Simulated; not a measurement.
# TiH2: one crystal by all-electron and frozen-core methods

Does the method matter for TiH2? The same cell, functional and mesh are run with LAPW, all electrons, PAW on the default files and all-electron PAW on datasets made for the crystal.

Computed with an electronic-structure code (DFT PBE, scalar-relativistic, unless a step's input says otherwise).

## Step 1: Starting point

The structure is cubic, space group Fm-3m (No. 225). The conventional cell has a = 4.432 Å, b = 4.432 Å, c = 4.432 Å, α = 90.00°, β = 90.00°, γ = 90.00°. Ti (site symmetry m-3m) has 8 H at 1.92 Å as nearest neighbours. H (site symmetry -43m) is surrounded by 4 Ti at 1.92 Å.

Coordinates:

```cif
data_structure
_symmetry_space_group_name_H-M 'P 1'
_symmetry_Int_Tables_number 1
_cell_length_a 3.1336
_cell_length_b 3.1336
_cell_length_c 3.1336
_cell_angle_alpha 60.000
_cell_angle_beta 60.000
_cell_angle_gamma 60.000
_cell_volume 21.76
loop_
_atom_site_label
_atom_site_type_symbol
_atom_site_fract_x
_atom_site_fract_y
_atom_site_fract_z
_atom_site_occupancy
Ti1 Ti 0.00000 0.00000 0.00000 1
H1 H 0.25000 0.25000 0.25000 1
H2 H 0.75000 0.75000 0.75000 1
```

The structure is an experimental refinement, used without relaxation.

Atoms are numbered in the order of the input: Ti1, H2, H3.

## Step 2: LAPW, all electrons

The input, input.yaml:

```yaml
crystal:
  lattice:
    - [0.0, 2.2158, 2.2158]
    - [2.2158, 0.0, 2.2158]
    - [2.2158, 2.2158, 0.0]
  atoms:
    - { symbol: Ti, position: [0.0, 0.0, 0.0] }
    - { symbol: H, position: [0.25, 0.25, 0.25] }
    - { symbol: H, position: [0.75, 0.75, 0.75] }
kpoints:
  mp_grid: { grid: [13, 13, 13] }
  band_path:
    path:
      - [0.0, 0.0, 0.0]
      - [0.5, 0.0, 0.5]
      - [0.625, 0.25, 0.625]
      - [0.375, 0.375, 0.75]
      - [0.0, 0.0, 0.0]
      - [0.5, 0.5, 0.5]
      - [0.5, 0.25, 0.75]
      - [0.5, 0.0, 0.5]
    npoints: 8
scf:
  occupations: { method: fermi_dirac, width: 0.03 }
hamiltonian:
  xc: pbe
  pseudopotentials: { kind: all_electron, lapw: { basis_error: 0.001 } }
output:
  forces: true
  stress: true
  eigenvalues: true
  populations: true
  dos: { projected: true, de: 0.2, e_range: [-14, 8] }
```

The log of the run:

```text
Ti: projections on atomic orbitals take those of the free atom 1s2 2s2 2p6 3s2 3p6 3d2 4s2, of charge +0.00 (hamiltonian.pseudopotentials.projection_atoms)
H: projections on atomic orbitals take those of the free atom 1s1, of charge +0.00 (hamiltonian.pseudopotentials.projection_atoms)
LAPW: plane waves up to 8.900 Å⁻¹, error target 1.0e-3 eV per atom; small_component_spin mean_spin; H in spheres of 0.646 Å, 1 of its electrons in bands, Dirac shells []; Ti in spheres of 1.273 Å, 12 of its electrons in bands, Dirac shells []
Engine: dft
Pseudopotentials: kind: all_electron
Pseudopotential: Ti, LAPW, valence charge 12, Koelling and Harmon's equation, gaussian nucleus
Pseudopotential: H, LAPW, valence charge 1, Koelling and Harmon's equation, gaussian nucleus
Functional definition: PBE
  parameter kappa = 0.804
  parameter beta = 0.06672455060314922
  exchange = pbe_x(kappa = kappa, mu = beta*pi^2/3)
  correlation = pbe_c(beta = beta)
Crystal: 3 atoms, lattice volume = 21.758 Å³
Basis set: ecut = 301.7563715731991 eV, 259 PW (Γ), exchange–correlation at level 2
Bands: 11, of which v1, the nominal top of the filled ones, is band 7 counted from 1 (6 counted from 0)
Symmetry: 48 space group operations
Space group: Fm-3m (ITA 225), of the structure as read, at distance tolerance 2.8e-5 Å
k-points: 84 of 2197
Non-local potential: Ti, projectors of the file, none
Non-local potential: H, projectors of the file, none
Initial density: superposition of atomic densities (chi_scale 0.1, normalization cell, long waves kept (reshape's long-wave potential 0.00 eV rms))
Initial wavefunctions: plane waves of lowest kinetic energy (no species holds an atomic orbital)
Functional: x = pbe(κ = 0.804, μ = 0.2195149727645171), c = pbe(β = 0.06672455060314922)
iter 1 solved again at ethr=8.43e-3 eV; its pass at ethr=1.00e-1 eV (dr2=1.18e0 eV) is discarded
SCF iter   1: F=—  HF=-23267.330621 eV  |F-HF|=—  |Δ(HF+E_count)|=         —  Δρ=7.96e-2  dr2=1.18e0  ethr=8.43e-3  ⟨swp⟩=2.0  Hψ=6863  notcnv=0
preconditioner: auto → none  [metal: Δε(μ)=0.015 eV  Ē_g=8.001 eV  σ=0.030 eV  W_gap=0.13  n_scr=8 (ndim 8)  ℏωp=19.5 eV  f_vac=0.000  D(μ)=1.76/eV (n_scr^D=14)  sad-step TF]
SCF iter   2: F=—  HF=-23266.640052 eV  |F-HF|=—  |Δ(HF+E_count)|=   6.91e-1  Δρ=2.97e-2  dr2=1.77e-1  ethr=8.43e-3  ⟨swp⟩=2.3  Hψ=2962  notcnv=0
SCF iter   3: F=—  HF=-23266.565622 eV  |F-HF|=—  |Δ(HF+E_count)|=   7.44e-2  Δρ=1.29e-2  dr2=3.44e-2  ethr=1.27e-3  ⟨swp⟩=2.0  Hψ=2940  notcnv=0
iter 4 solved again at ethr=3.46e-7 eV; its pass at ethr=2.45e-4 eV (dr2=4.84e-5 eV) is discarded
SCF iter   4: F=—  HF=-23266.559056 eV  |F-HF|=—  |Δ(HF+E_count)|=         —  Δρ=8.76e-4  dr2=4.71e-5  ethr=3.46e-7  ⟨swp⟩=3.0  Hψ=4921  notcnv=0
the basis was enlarged: its passes take 76.0 KiB over the memory plan, 1 of 1 planned eigensolver slots
SCF iter   5: F=—  HF=-23266.559055 eV  |F-HF|=—  |Δ(HF+E_count)|=   1.32e-6  Δρ=2.37e-4  dr2=1.12e-5  ethr=3.37e-7  ⟨swp⟩=3.0  Hψ=2910  notcnv=0
SCF iter   6: F=—  HF=-23266.559048 eV  |F-HF|=—  |Δ(HF+E_count)|=   6.81e-6  Δρ=1.68e-5  dr2=4.58e-8  ethr=7.99e-8  ⟨swp⟩=2.0  Hψ=2635  notcnv=0
SCF iter   7: F=-23266.559048 eV  HF=-23266.559048 eV  |F-HF|=3.09e-9  |Δ(HF+E_count)|=   5.34e-9  Δρ=2.76e-6  dr2=1.39e-9  ethr=3.27e-10  ⟨swp⟩=2.6  Hψ=2694  notcnv=0
SCF 1 converged in 7 iterations: F = -23266.559048 eV  dr2 = 1.39e-9
NSCF: frozen V_eff on 57 k-points
SCF converged after 7 iterations
Free energy (F): -23266.559048 eV
Harris-Foulkes:  -23266.559048 eV  (|F-HF|=3.09e-9)
Internal energy: -23266.552794 eV  (E = F + TS)
E sigma→0 (E₀):  -23266.555921 eV
Entropy (-TS):   -0.006254 eV (-2.085 meV/atom)
Fermi energy:    12.242181 eV
--- Per-component energies (eV) ---
  E_band       = -170.362197
  E_kinetic    = 23488.976181
  E_xc         = -1168.898152
  E_electrostatic = -45586.630823  (all electrons and nuclei)
  E_smearing   = -0.006254  (= −TS)
  E_closure    = 0.000000  (closes the sum)
  E_atoms      = -23251.597544  (free atoms, spherical and without spin; not in F)
  Σ components = -23266.559048   (vs F -23266.559048, Δ=0.00e0)
  Basis errors (estimates in eV, not in F): energy 3.9e-4 per atom: plane waves 3.5e-4 (2.2e-4 summed), levels above the bands 7.1e-95, relativity 5.2e-9, radial functions 4.2e-5, core shells 9.8e-7; eigenvalues (radial functions only) 6.9e-6; not estimated: angular momenta, meshes, grids; target (lapw.basis_error) 1.0e-3; muffin-tin radii H 0.646 Å, Ti 1.273 Å
--- Forces (eV/Å), atoms counted from 1 ---
  atom   1  Ti    -0.00000000    -0.00000000    -0.00000000
  atom   2  H      0.00000000    -0.00000000     0.00000000
  atom   3  H     -0.00000000     0.00000000     0.00000000
  max |Σ_I F_I| component: 1.73e-18 eV/Å
--- Stress (GPa, compression-positive) ---
       -0.890140       0.000000      -0.000000
        0.000000      -0.890140      -0.000000
       -0.000000      -0.000000      -0.890140
  P = ⅓ Tr σ = -0.8901 GPa (-8.901 kbar)
--- Band table (eV; the first three rows and the last of 84) ---
  k-point 0: bands = ["-44.9924", "-21.0761", "-21.0761", "-21.0761", "1.7336", "11.9848", "11.9848", "11.9848", "12.7178", "13.7346", "13.7346"]
  k-point 1: bands = ["-44.9892", "-21.0991", "-21.0789", "-21.0789", "1.8792", "10.9176", "12.0442", "12.0442", "13.6979", "13.6979", "13.8839"]
  k-point 2: bands = ["-44.9803", "-21.1624", "-21.0867", "-21.0867", "2.2987", "9.7181", "12.1849", "12.1849", "13.6356", "13.6356", "15.3299"]
  k-point 83: bands = ["-44.9184", "-21.3493", "-21.3141", "-21.2045", "6.5842", "6.5931", "10.2187", "13.2423", "14.5637", "15.8815", "16.4750"]
--- Löwdin populations: 3 sites ---
  site symbol       q [e]
     0     Ti     21.4593
     1      H      1.2300
     2      H      1.2300
  spilling = 0.003363 (of n_electrons = 24.000000)
```

Wall time 6.7 s (1 thread, shared host).

This run gives: pressure -0.89 GPa; no gap.

At the corners of the path (eV, zero at the Fermi level):

| point | band 4 | band 5 | band 6 | band 7 | band 8 | band 9 | band 10 |
| --- | --- | --- | --- | --- | --- | --- | --- |
| Γ | -33.32 | -10.51 | -0.26 | -0.26 | -0.26 | 0.48 | 1.49 |
| X | -33.45 | -5.93 | -5.23 | -2.98 | 2.37 | 2.40 | 2.40 |
| U | -33.42 | -5.95 | -5.39 | -2.24 | 1.49 | 2.04 | 3.49 |
| K | -33.42 | -5.95 | -5.39 | -2.24 | 1.49 | 2.04 | 3.49 |
| Γ | -33.32 | -10.51 | -0.26 | -0.26 | -0.26 | 0.48 | 1.49 |
| L | -33.37 | -7.28 | -5.17 | -0.15 | -0.15 | 2.28 | 2.28 |
| W | -33.45 | -5.63 | -5.63 | -2.05 | 0.97 | 2.41 | 3.92 |
| X | -33.45 | -5.93 | -5.23 | -2.98 | 2.37 | 2.40 | 2.40 |

States per cell in windows of 1 eV (zero at the Fermi level; grid of 0.20 eV, so sharp peaks spill over the borders):

| from | to | total | Ti 3d | H 1s |
| --- | --- | --- | --- | --- |
| -10 | -9 | 0.14 | 0.00 | 0.07 |
| -9 | -8 | 0.26 | 0.01 | 0.14 |
| -8 | -7 | 0.49 | 0.08 | 0.28 |
| -7 | -6 | 0.71 | 0.19 | 0.42 |
| -6 | -5 | 1.64 | 0.55 | 1.03 |
| -5 | -4 | 0.52 | 0.23 | 0.28 |
| -4 | -3 | 0.16 | 0.08 | 0.07 |
| -3 | -2 | 0.27 | 0.22 | 0.03 |
| -2 | -1 | 0.77 | 0.71 | 0.02 |
| -1 | 0 | 0.82 | 0.78 | 0.01 |
| 0 | 1 | 1.55 | 1.52 | 0.01 |
| 1 | 2 | 1.96 | 1.90 | 0.02 |
| 2 | 3 | 2.19 | 2.07 | 0.08 |
| 3 | 4 | 0.59 | 0.41 | 0.13 |
| 4 | 5 | 0.80 | 0.41 | 0.23 |

## Step 3: PAW on the default files

Changes to input.yaml since step 2:

```diff
@@ -26,3 +26,3 @@
   xc: pbe
-  pseudopotentials: { kind: all_electron, lapw: { basis_error: 0.001 } }
+  pseudopotentials: { kind: paw }
 output:
@@ -31,3 +31,5 @@
   eigenvalues: true
+  efg: { contact_densities: true }
   populations: true
+  bader: true
   dos: { projected: true, de: 0.2, e_range: [-14, 8] }
```

The log of the run, cut to the lines that bear on the results:

```text
[...]
Pseudopotentials: kind: paw
Pseudopotential: Ti, paw, valence charge 12, recommended cutoff 420 eV (normal)
Pseudopotential: H, paw, valence charge 1, recommended cutoff 420 eV (normal)
[... 1 set-up line as earlier in the session ...]
[...]
Crystal: 3 atoms, lattice volume = 21.758 Å³
Basis set: ecut = 420 eV, 411 PW (Γ), exchange–correlation on 48×48×48 points (8 copies of the dense FFT grid, shifted against one another)
Bands: 11, of which v1, the nominal top of the filled ones, is band 7 counted from 1 (6 counted from 0)
[... 2 set-up lines as earlier in the session ...]
k-points: 84 of 2197
[...]
SCF iter   1: F=—  HF=-2532.890430 eV  |F-HF|=—  |Δ(HF+E_count)|=         —  Δρ=4.73e-3  dr2=2.17e-3  ethr=1.77e-3  ⟨swp⟩=4.2  Hψ=4561  notcnv=0
[...]
            electrostatic potential = -2529.125886 V   contact ρ = 56781.115380 e/Å³
  atom   2  H  V_zz =    -0.000000   η = 0.0000   by run symmetry: forbidden
            electrostatic potential = -45.651117 V   contact ρ = 3.011443 e/Å³
  atom   3  H  V_zz =    -0.000000   η = 0.0000   by run symmetry: forbidden
            electrostatic potential = -45.651117 V   contact ρ = 3.011443 e/Å³
--- Band table (eV; the first three rows and the last of 84) ---
  k-point 0: bands = ["-45.3168", "-21.3997", "-21.3997", "-21.3997", "1.4053", "11.6582", "11.6582", "11.6582", "12.3920", "13.4079", "13.4079"]
[...]
--- Löwdin populations: 3 sites ---
  site symbol       q [e]
     0     Ti     11.4781
     1      H      1.2182
     2      H      1.2182
  spilling = 0.006115 (of n_electrons = 14.000000)
--- Bader charges: 3 sites ---
  site symbol  charge [e]  shift [e]
     0     Ti      1.4024     0.0005
     1      H     -0.7012     0.0003
     2      H     -0.7012     0.0003
  estimated error of the sums over rays = 5.1e-4 e
```

Run time: 15 s. Hardware: 1 thread, shared host.

In short: pressure -0.86 GPa; no gap.

| atom | Bader charge (e) | basin volume (Å³) |
| --- | --- | --- |
| Ti1 | +1.40 | 10.11 |
| H2 | -0.70 | 5.82 |

## Step 4: All-electron PAW on datasets made for the crystal

Changes to input.yaml since step 3:

```diff
@@ -26,3 +26,3 @@
   xc: pbe
-  pseudopotentials: { kind: paw }
+  pseudopotentials: { kind: all_electron, datasets: crystal }
 output:
@@ -32,4 +32 @@
   efg: { contact_densities: true }
-  populations: true
-  bader: true
-  dos: { projected: true, de: 0.2, e_range: [-14, 8] }
```

The log of the run, cut to the lines that bear on the results:

```text
[...]
band count auto-derived: 13 (N_el = 14.0; filled up to band 7; 11 by the electrons, moments and atoms)
[...]
[... 1 set-up line as earlier in the session ...]
Pseudopotential: Ti, paw, valence charge 12, recommended cutoff 340 eV (normal), Koelling and Harmon's equation, gaussian nucleus
Pseudopotential: H, paw, valence charge 1, recommended cutoff 340 eV (normal), Koelling and Harmon's equation, gaussian nucleus
[... 1 set-up line as earlier in the session ...]
[...]
Crystal: 3 atoms, lattice volume = 21.758 Å³
Basis set: ecut = 340 eV, 331 PW (Γ), exchange–correlation on 40×40×40 points (8 copies of the dense FFT grid, shifted against one another)
Bands: 13, of which v1, the nominal top of the filled ones, is band 7 counted from 1 (6 counted from 0)
[... 2 set-up lines as earlier in the session ...]
k-points: 84 of 2197
[...]
  atom   3  H      0.00000000     0.00000000    -0.00000000
[...]
--- Stress (GPa, compression-positive) ---
       -0.888407      -0.000000      -0.000000
       -0.000000      -0.888407      -0.000000
       -0.000000      -0.000000      -0.888407
  P = ⅓ Tr σ = -0.8884 GPa (-8.884 kbar)
--- PAW observables at the nuclei: V_zz in 10²¹ V/m², potentials from the cell's mean, atoms counted from 1 ---
  atom   1  Ti V_zz =    +0.000000   η = 0.0000   by run symmetry: forbidden
            electrostatic potential = -2529.030756 V   contact ρ = 56828.526131 e/Å³
  atom   2  H  V_zz =    +0.000000   η = 0.0000   by run symmetry: forbidden
            electrostatic potential = -45.677257 V   contact ρ = 3.014055 e/Å³
  atom   3  H  V_zz =    +0.000000   η = 0.0000   by run symmetry: forbidden
            electrostatic potential = -45.677257 V   contact ρ = 3.014055 e/Å³
--- Band table (eV; the first three rows and the last of 84) ---
  k-point 0: bands = ["-44.9927", "-21.0764", "-21.0764", "-21.0764", "1.7336", "11.9845", "11.9845", "11.9845", "12.7180", "13.7342", "13.7342"]
[...]
```

It took 8.7 s on 1 thread, shared host.

In short: pressure -0.89 GPa.

| atom | contact density (e/Å³) |
| --- | --- |
| Ti1 | 56828.53 |
| H2 | 3.014055 |

## Step 5: Side by side

```
          method  pressure (GPa)  SCF cycles, all passes
            LAPW           -0.89                       7
             PAW           -0.86                       6
crystal datasets           -0.89                       7
```

## Step 6: What came out

| quantity | value |
| --- | --- |
| pressure | LAPW -0.89, PAW -0.86, crystal datasets -0.89 GPa |
| gap (LAPW) | none |
| Bader charges (PAW) | Ti1 +1.40, H2 -0.70 e |

What this shows: The pressure of -0.9 GPa pushes the cell to shrink, with the atoms held in place. Bands reach the Fermi level, so no gap opens at this level of theory, which can close a small real gap. Ti 3d carries the largest share, 100 %, of the projected states within 0.3 eV of the Fermi level. The projection holds only the free atom's occupied shells (Ti 4s, Ti 3d, H 1s in this range). In pressure, PAW differs from LAPW by +0.03 GPa.
